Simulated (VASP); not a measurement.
**Nb2AsC: core levels with PBEsol**

Nb2AsC:

```
Nb As C
1.0
     3.35724    0.00000    0.00000
    -1.67862    2.90746    0.00000
     0.00000    0.00000   11.93196
Nb As C
4 2 2
Direct
  0.33333 0.66667 0.40533
  0.66667 0.33333 0.90533
  0.66667 0.33333 0.59467
  0.33333 0.66667 0.09467
  0.66667 0.33333 0.25000
  0.33333 0.66667 0.75000
  0.00000 0.00000 0.50000
  0.00000 0.00000 0.00000
```

The cell comes from a database or a generator and needn't be the stable form of this composition.

```
Program                : VASP 6.6.1
Task                   : core levels
Functional             : PBEsol
Potentials or basis    : VASP PAW PBE potentials, release 64 (Nb_sv, As, C)
Cutoff                 : 520 eV
k mesh                 : 10 × 10 × 3
Occupations            : methfessel-paxton, width 0.1 eV
Spin                   : no spin polarisation
Further INCAR settings : ALGO = Fast; EDIFF = 1e-06; NELECT = 71.0
```

| Property | Result |
| --- | --- |
| Largest force | 1.234 eV/Å |
| Band gap on the k mesh | none (metal or under the smearing width) |

Forces on the atoms (eV/Å):
```
Nb   0.000  0.000  1.234
Nb   0.000  0.000  0.330
Nb   0.000  0.000 -1.034
Nb   0.000  0.000 -0.460
As   0.000  0.000  0.399
As   0.000  0.000 -0.051
C    0.000  0.000 -0.453
C    0.000  0.000  0.036
```

Levels at points of the mesh, in eV from the Fermi level:
```csv
k point,band 33,band 34,band 35,band 36,band 37,band 38,band 39,band 40
"(0.00, 0.00, 0.00)",-1.22,-1.18,-1.18,0.00,0.00,0.00,0.75,0.76
"(0.50, 0.00, 0.00)",-2.15,-0.97,0.43,0.60,0.81,1.24,1.51,1.57
```

Core levels (eV, on the scale of the bands):
```tsv
atom	levels
1 Nb	1s -18832.7, 2s -2656.4, 2p -2375.0, 3s -449.2, 3p -357.0, 3d -207.7
2 Nb	1s -18791.9, 2s -2617.1, 2p -2335.2, 3s -425.5, 3p -333.4, 3d -182.9
3 Nb	1s -18792.1, 2s -2617.3, 2p -2335.4, 3s -425.8, 3p -333.6, 3d -183.2
4 Nb	1s -18791.8, 2s -2617.0, 2p -2335.1, 3s -425.5, 3p -333.4, 3d -182.9
5 As	1s -11701.9, 2s -1470.5, 2p -1287.3, 3s -174.6, 3p -117.9, 3d -25.0
6 As	1s -11701.7, 2s -1470.3, 2p -1287.2, 3s -174.4, 3p -117.8, 3d -24.8
```

Wall time 5.8 min on 4 MPI ranks on AMD EPYC 7R13 Processor (Zen 3), with other jobs on the host, peak memory 0.35 GiB a rank.

Caveat: the cell is charged against a uniform background, so pressure and absolute levels hang on convention; the PAW data sets were made with another functional, which shifts forces and pressure a little.
